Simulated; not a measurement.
Crystal: BeCo.

```
CELL_PARAMETERS angstrom
2.60600 0.00000 0.00000
0.00000 2.60600 0.00000
0.00000 0.00000 2.60600
ATOMIC_POSITIONS crystal
Co 0.50000 0.50000 0.50000
Be 0.00000 0.00000 0.00000
```

* Program: an electronic-structure code
* Task: relaxation of cell and atoms
* Functional: PBEsol
* Potentials or basis: built-in PAW
* Cutoff: 420 eV (not typed: the program's choice for these potentials)
* k mesh: 10 × 10 × 10
* Occupations: fermi-dirac, width 0.05 eV
* Spin: collinear spin, ferromagnetic start
* Starting moments: [2.0, 0.0] μB

At the start: volume 8.85 Å³/atom.

**Question.** Where does the relaxation end?

**Answer.** It ends after 5 steps and the volume is 8.45 Å³/atom (-4.5 %); space group Pm-3m (No. 221, to 0.05 Å); moment 0.39 μB per cell.

Step by step:
```csv
step,energy change (eV),largest force (eV/Å),volume (Å³)
1,0.0000,0.0000,17.70
2,-0.0175,0.0000,17.29
3,-0.0234,0.0000,16.88
4,-0.0234,0.0000,16.90
5,-0.0230,0.0000,16.90
```

Final structure:
```
Co Be
1.0
     2.56644    0.00000    0.00000
     0.00000    2.56644    0.00000
     0.00000    0.00000    2.56644
Co Be
1 1
Direct
  0.50000 0.50000 0.50000
  0.00000 0.00000 0.00000
```

Caveat: the plane-wave basis is chosen anew once the cell has moved, so the energies of steps on either side of that aren't comparable; the PAW data sets come from PBE, with cores solved anew for the run's functional, which leaves a small shift of forces and pressure.

The PBEsol cell relaxation behind this (2 atoms in its input) took 5.4 s of wall time on 2 threads of Intel Xeon 6975P-C (Granite Rapids), with a peak memory of 0.34 GiB. Command: `dft run input.yaml --threads 2 --pin off --max-ram 5632MiB --backend cpu --events-out ev --progress --plain --runs-dir out`. The host was shared, so the time is rough. The program was a development build.
